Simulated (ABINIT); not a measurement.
Write the native input for ABINIT 10.8.3 (patched build) that does the following.

- Task: band structure
- Functional: LDA-VWN
- Potentials or basis: JTH PAW LDA v2.0 sp
- Cutoff: 626 eV
- k mesh: 5 × 5 × 5
- Occupations: fermi-dirac, width 0.05 eV
- Spin: no spin polarisation
- Fine-grid cutoff: 1224.51 eV

Crystal: Sr3SnO.

```
Sn Sr O
1.0
     5.12000    0.00000    0.00000
     0.00000    5.12000    0.00000
     0.00000    0.00000    5.12000
Sn Sr O
1 3 1
Direct
  0.00000 0.00000 0.00000
  0.50000 0.50000 0.00000
  0.50000 0.00000 0.50000
  0.00000 0.50000 0.50000
  0.50000 0.50000 0.50000
```

The input as run:

run.abi

```
ndtset 2

pp_dirpath "./"
pseudos "Sn.LDA_PW-JTH_sp.xml, Sr.LDA_PW-JTH.xml, O.LDA_PW-JTH.xml"

acell 9.6753977581 9.6753977581 9.6753977581
rprim
     1.0000000000     0.0000000000     0.0000000000
     0.0000000000     1.0000000000     0.0000000000
     0.0000000000     0.0000000000     1.0000000000
ntypat 3
znucl 50 38 8
natom 5
typat 1 2 2 2 3
xred
     0.0000000000     0.0000000000     0.0000000000
     0.5000000000     0.5000000000     0.0000000000
     0.5000000000     0.0000000000     0.5000000000
     0.0000000000     0.5000000000     0.5000000000
     0.5000000000     0.5000000000     0.5000000000

ecut 23.0
pawecutdg 45.0

ixc -1007

occopt 3
tsmear 0.05 eV

nstep 100

iomode 3
prtwf 0
prteig 0
prtebands 0
prtden1 1
prtvha1 1
prtvclmb1 1
prtpot1 1

kptopt1 1
ngkpt1 5 5 5
nshiftk1 1
shiftk1 0.0 0.0 0.0
nband1 24
tolvrs1 1.0e-9

iscf2 -2
getden2 1
nband2 28
nbdbuf2 2
tolwfr2 1.0e-12
kptopt2 -5
ndivsm2 8
prteig2 1
prtvol2 -3
kptbounds2
     0.0000000000     0.0000000000     0.0000000000
     0.0000000000     0.5000000000     0.0000000000
     0.5000000000     0.5000000000     0.0000000000
     0.0000000000     0.0000000000     0.0000000000
     0.5000000000     0.5000000000     0.5000000000
     0.0000000000     0.5000000000     0.0000000000
```

Potentials or basis: JTH PAW LDA v2.0 sp.

Command:

```sh
$ abinit run.abi > log 2>&1
```

It gave:

| Property | Result |
| --- | --- |
| Pressure | -2.8 GPa |
| Band gap on the k mesh | none (metal or under the smearing width) |
| Valence electrons inside the program's atomic spheres | Sn 2.54; Sr 7.32; O 4.47 |

Caveat: spin-orbit coupling is left out, which moves the levels of the heavy elements; this set keeps more shells in the core, which shifts pressures and gaps.

Run time: 3.7 min on 1 thread of Arm Neoverse V1, on a shared host, peak memory 0.22 GiB.
